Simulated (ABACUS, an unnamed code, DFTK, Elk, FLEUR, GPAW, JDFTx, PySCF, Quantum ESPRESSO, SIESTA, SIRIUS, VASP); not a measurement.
**One calculation of Pb, 12 ways**

```xyz
1
Lattice="0.0000 2.4750 2.4750 2.4750 0.0000 2.4750 2.4750 2.4750 0.0000" Properties=species:S:1:pos:R:3 pbc="T T T"
Pb    0.0000    0.0000    0.0000
```

Alike in all runs: task equation of state; functional PBEsol; k mesh 9 × 9 × 9; occupations fermi-dirac, width 0.05 eV; no spin polarisation; no spin-orbit coupling.

```
                                                                                      program and potentials  plane-wave cutoff (eV)                                  notes  equilibrium volume (Å³/atom)  bulk modulus (GPa)
                                                 ABACUS, PseudoDojo NC SR 0.4.1 PBEsol standard, plane waves                     857                                      -                         29.95                49.3
                                                          DFTK, PseudoDojo SR PBEsol 0.4.1 standard (PBEsol)                     925                                      -                         29.95                49.3
                                              JDFTx, PseudoDojo-SR-PBEsol-0.4.1-standard with smoothed tails                     762                                      -                         29.95                49.2
                                                                       Elk, all-electron APW+lo, large basis                       -                                      -                         29.96                49.0
                                                           GPAW, PAW data sets generated for this functional                     600                                      -                         29.78                50.1
                                                                            VASP, PBE PAW files Pb_d, 520 eV                     520                potentials made for PBE                         29.94                49.0
                                                             unnamed, all-electron LAPW, scalar-relativistic                       -                                      -                         29.94                49.2
SIESTA, files PseudoDojo sr-pbesol-0.4.1-standard, DZP (energy shift 0.003 Ry; two zetas on semicore shells)                       -                           atomic basis                         30.32                44.7
                                                     PySCF, DZVP-MOLOPT-SR/GTH-PBE (potentials made for PBE)                       -  atomic basis; potentials made for PBE                         31.41                45.0
                                                                                  FLEUR, all-electron, FLAPW                       -                                      -                         29.96                49.2
                                                                           Quantum ESPRESSO, GBRV 1.5 PBEsol                     612                                      -                         29.86                49.2
                                              SIRIUS, PseudoDojo 0.4.1 PBEsol standard (scalar relativistic)                     765                                      -                         29.95                49.3
```

The equilibrium volume spans 29.78 (GPAW, PAW data sets generated for this functional) to 31.41 Å³/atom (PySCF, DZVP-MOLOPT-SR/GTH-PBE (potentials made for PBE)), with all-electron results at 29.94 to 29.96. The bulk modulus spans 44.7 (SIESTA, files PseudoDojo sr-pbesol-0.4.1-standard, DZP (energy shift 0.003 Ry; two zetas on semicore shells)) to 50.1 GPa (GPAW, PAW data sets generated for this functional), with all-electron results at 49.0 to 49.2. The equilibrium volume of PySCF, DZVP-MOLOPT-SR/GTH-PBE (potentials made for PBE) lies far from the others; the cause wasn't traced. The bulk modulus of SIESTA, files PseudoDojo sr-pbesol-0.4.1-standard, DZP (energy shift 0.003 Ry; two zetas on semicore shells); PySCF, DZVP-MOLOPT-SR/GTH-PBE (potentials made for PBE) lies far from the others; the cause wasn't traced. Rows in atomic bases carry the error of their basis and grid, which can be large. For a metal such a mesh isn't converged, which the comparison doesn't need.

The functional is the same throughout but for its coding, so the spread measures potentials, basis and numerics; runs on potential files found faulty are left out.

Cost: PBEsol equation of state in GPAW, 62 s on one thread. The hosts were shared with other jobs. The unnamed code was a development build. Quantum ESPRESSO was version 7.5.
